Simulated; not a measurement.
Crystal: TlBi2.

```
Bi Tl
1.0
     5.70866    0.00000    0.00000
    -2.85433    4.94385    0.00000
     0.00000    0.00000    3.39376
Bi Tl
2 1
Direct
  0.33333 0.66667 0.50000
  0.66667 0.33333 0.50000
  0.00000 0.00000 0.00000
```

The cell is a database's computed one.

```yaml
Program: an electronic-structure code
Task: relaxation of cell and atoms
Functional: PBEsol
Potentials_or_basis: built-in PAW
Cutoff: "420 eV (not typed: the program's choice for these potentials)"
k_mesh: 6 × 6 × 8
Occupations: fermi-dirac, width 0.05 eV
Spin: no spin polarisation
```

At the start: volume 31.93 Å³/atom.

**Question.** How do energy, volume and symmetry change on relaxing?

**Answer.** It ends after 5 steps and the volume is 30.55 Å³/atom (-4.3 %); space group P6/mmm (No. 191, to 0.05 Å).

Step by step:
| step | energy change (eV) | largest force (eV/Å) | volume (Å³) |
| --- | --- | --- | --- |
| 1 | 0.0000 | 0.0000 | 95.78 |
| 2 | -0.0257 | 0.0000 | 91.07 |
| 3 | -0.0263 | 0.0000 | 91.70 |
| 4 | -0.0263 | 0.0000 | 91.65 |
| 5 | -0.0255 | 0.0000 | 91.65 |

Final structure:
```yaml
crystal:
  lattice:
    - [5.62466, 0.00000, 0.00000]
    - [-2.81233, 4.87110, 0.00000]
    - [0.00000, 0.00000, 3.34511]
  atoms:
    - { symbol: Bi, position: [0.33333, 0.66667, 0.50000] }
    - { symbol: Bi, position: [0.66667, 0.33333, 0.50000] }
    - { symbol: Tl, position: [0.00000, 0.00000, 0.00000] }
```

Caveat: the plane-wave basis is chosen anew once the cell has moved, so the energies of steps on either side of that aren't comparable; the PAW data sets come from PBE, with cores solved anew for the run's functional, which leaves a small shift of forces and pressure.

Run time: the PBEsol cell relaxation behind this (3 atoms in its input) needed 4.3 s (wall time) on 2 threads of AMD EPYC 9R45 (Zen 5), with a peak memory of 0.49 GiB. Launch command: `dft run input.yaml --threads 2 --pin off --max-ram 5632MiB --backend cpu --events-out ev --progress --plain --runs-dir out`. The host was shared, and the program was a development build.
